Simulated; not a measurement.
# How much do the gradients of ThTi2O6 depend on the method?

Cell: a structure deposited in the COD whose atoms were relaxed with PBE, the cell held.

```cif
data_ThTi2O6
_symmetry_space_group_name_H-M 'C2/c'
_symmetry_Int_Tables_number 15
_cell_length_a 10.7990
_cell_length_b 8.5700
_cell_length_c 5.1920
_cell_angle_alpha 90.000
_cell_angle_beta 115.290
_cell_angle_gamma 90.000
loop_
_atom_site_label
_atom_site_type_symbol
_atom_site_symmetry_multiplicity
_atom_site_Wyckoff_symbol
_atom_site_fract_x
_atom_site_fract_y
_atom_site_fract_z
Th Th 4 e 0.5000 0.6884 0.7500
Ti Ti 8 f 0.2705 0.0819 0.5623
O7 O 8 f 0.3622 0.0903 0.9718
O11 O 8 f 0.8636 0.9591 0.8455
O15 O 8 f 0.6395 0.7581 0.5308
```

One atom of each set is listed; the run and its k-mesh use a cell of 18 atoms with edges of 6.89, 6.89, 5.19 Å.

First run. Computed with an electronic-structure code: DFT, PBE, plane waves and PAW, scalar-relativistic, 420 eV cutoff, Γ-centred 4×4×5 k-points, Fermi–Dirac smearing 0.02 eV.

```
site  V_zz (10²¹ V/m²)     η
  Th            -19.15  0.77
  Ti             -2.97  0.80
  O7              1.67  0.29
 O11              0.93  0.61
 O15              1.57  0.43
```

Second run. The same atoms and settings, except that the functional is r2SCAN and the cutoff is 500 eV.

Problem. What does the second run give?

Solution. 

```tsv
site	V_zz	η	change of V_zz
Th	-19.59	0.82	-0.44
Ti	-2.93	0.80	+0.04
O7	1.57	0.40	-0.10
O11	0.88	0.74	-0.05
O15	1.55	0.58	-0.02
```

The largest change of V_zz is on Th, from -19.15 to -19.59. In per cent, |V_zz| changes by +2 on Th, -1 on Ti, -6 to -1 on O (all sites that start above 0.5). Where |V_zz| stays above 0.1, η moves most on O15, from 0.43 to 0.58.

Spin–orbit coupling is left out, which shifts gradients on Th by tens of per cent.
For the first run: At this cell the principal stresses reach 5 GPa in size with PBE, which can matter for small gradients.

Timing: of two timed runs behind this (inputs of 18 atoms), the shorter needed 92 s of wall time and the longer 2.9 min, on one thread of Intel Xeon Platinum 8559C (Emerald Rapids). Launch command: `dft run input.yaml --threads 1 --pin off --max-ram 3072MiB --backend cpu --events-out ev --progress --plain --runs-dir out`. The hosts were shared with other jobs. The program was a development build.
